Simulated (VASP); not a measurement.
Set up this calculation in VASP 6.6.1, as the native input.

```
Task                   : single point
Functional             : PBE
Potentials or basis    : VASP PAW PBE potentials, release 64 (Fe, O)
Cutoff                 : 520 eV
k mesh                 : 7 × 7 × 7
Occupations            : gaussian, width 0.012 eV
Spin                   : collinear spin, ferromagnetic start
Starting moments       : [3.0, 3.0, 3.0, 3.0, 0.0, 0.0, 0.0, 0.0, 0.0, 0.0] μB
Further INCAR settings : ALGO = Fast; EDIFF = 1e-07; NBANDS = 49
```

The structure of Fe2O3 (Hematite) lies in POSCAR:

```
Fe2O3
1.0
    2.5190000000      1.4543453281      4.5906666667
   -2.5190000000      1.4543453281      4.5906666667
    0.0000000000     -2.9086906562      4.5906666667
Fe O
4 6
Direct
    0.3553000000      0.3553000000      0.3553000000
    0.1447000000      0.1447000000      0.1447000000
    0.6447000000      0.6447000000      0.6447000000
    0.8553000000      0.8553000000      0.8553000000
    0.5559000000      0.2500000000      0.9441000000
    0.2500000000      0.9441000000      0.5559000000
    0.9441000000      0.5559000000      0.2500000000
    0.4441000000      0.7500000000      0.0559000000
    0.7500000000      0.0559000000      0.4441000000
    0.0559000000      0.4441000000      0.7500000000
```

One way to write it, as run:

INCAR

```
SYSTEM = Fe2O3
PREC = Accurate
ENCUT = 520
EDIFF = 1E-7
ISMEAR = 0
SIGMA = 0.012
LREAL = .False.
LASPH = .True.
NELM = 100
ALGO = Fast
ISIF = 2
LWAVE = .False.
LCHARG = .False.
ISPIN = 2
MAGMOM = 3 3 3 3 0 0 0 0 0 0
LORBIT = 11
LMAXMIX = 4
GGA = PE
NBANDS = 49
```

KPOINTS

```
Automatic mesh
0
Gamma
  7 7 7
  0 0 0
```

Potentials or basis: VASP PAW PBE potentials, release 64 (Fe, O).

The run is started by

```sh
$ cat potpaw_PBE.64/Fe/POTCAR potpaw_PBE.64/O/POTCAR > POTCAR
$ mpirun -np 1 vasp_std > vasp.out
```

It gave:

```json
{
 "Pressure": "-4.6 GPa",
 "Largest force": "0.904 eV/Å",
 "Band gap on the k mesh": "none (metal or under the smearing width)",
 "Net moment": "13.69 μB per cell",
 "Site moments": "Fe +3.10; O +0.15 μB",
 "Valence electrons inside the program's atomic spheres": "Fe 6.88; O 4.97"
}
```

Caveat: semilocal functionals often make such compounds metallic where correlation or magnetic order opens a gap, which also shifts bond lengths; only a ferromagnetic start was run, and an antiferromagnetic order may lie lower in energy.

It took 14 min on 1 thread of Intel(R) Xeon(R) Platinum 8259CL CPU @ 2.50GHz (Skylake/Cascade Lake) (shared host), peak memory 0.49 GiB.
